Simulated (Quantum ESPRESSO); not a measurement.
# Cu3N under changes of volume

One of the cells (13.794 Å³/atom); the others are scaled copies at fixed shape and fractional positions:

```
Cu N
1.0
     3.80700    0.00000    0.00000
     0.00000    3.80700    0.00000
     0.00000    0.00000    3.80700
Cu N
3 1
Cartesian
  0.0000 0.0000 1.9035
  0.0000 1.9035 0.0000
  1.9035 0.0000 0.0000
  0.0000 0.0000 0.0000
```

* Program: Quantum ESPRESSO 7.5
* Functional: LDA
* Potentials or basis: GBRV 1.5 LDA
* Cutoff: 762 eV
* Density cutoff: 6095 eV
* k mesh: 7 × 7 × 7
* Occupations: fermi-dirac, width 0.05 eV
* Spin: no spin polarisation

```tsv
volume (Å³/atom)	energy over the lowest point (meV/atom)	pressure (GPa)	gap on the mesh (eV)
12.966	0.00	-0.6	0.89
13.242	2.86	-3.5	0.92
13.518	?	?	?
13.794	22.40	-8.5	0.98
14.070	38.06	-10.6	1.01
14.346	57.09	-12.3	1.04
14.622	79.08	-13.9	1.08
```

**Question.** What does the run at 13.518 Å³/atom give?

**Answer.** Energy over the lowest point 10.49 meV/atom; pressure -6.1 GPa; gap on the mesh 0.95 eV.

Worked out: A Birch-Murnaghan fit of order 3 (a polynomial in V^(-2/3)) to the other rows has its minimum at 12.95 Å³/atom, just outside them, with B0 = V·E''(V) = 147 GPa and B' = 4.6. It gives 10.50 meV/atom at 13.518 Å³/atom, against the run's 10.49, and -dE/dV = -5.7 GPa, against -6.1. A straight line through the other rows of the gap, of slope 1.55 eV per unit of ln V, gives 0.95 eV, against the run's 0.95.

Energies are extrapolated to zero smearing.

Caveats: an odd mesh through Γ misses points on the zone boundary, where band edges often lie.

Timing: 7 timed runs behind this (LDA single point; inputs of 4 atoms) needed 40 to 46 s of wall time each (median 42 s), on 2 MPI ranks of Arm Neoverse V2. Launch command: `OMP_NUM_THREADS=1 mpirun -n 2 pw.x -nk 2 -in pw.in > pw.out`. The hosts were shared, so the times are rough.
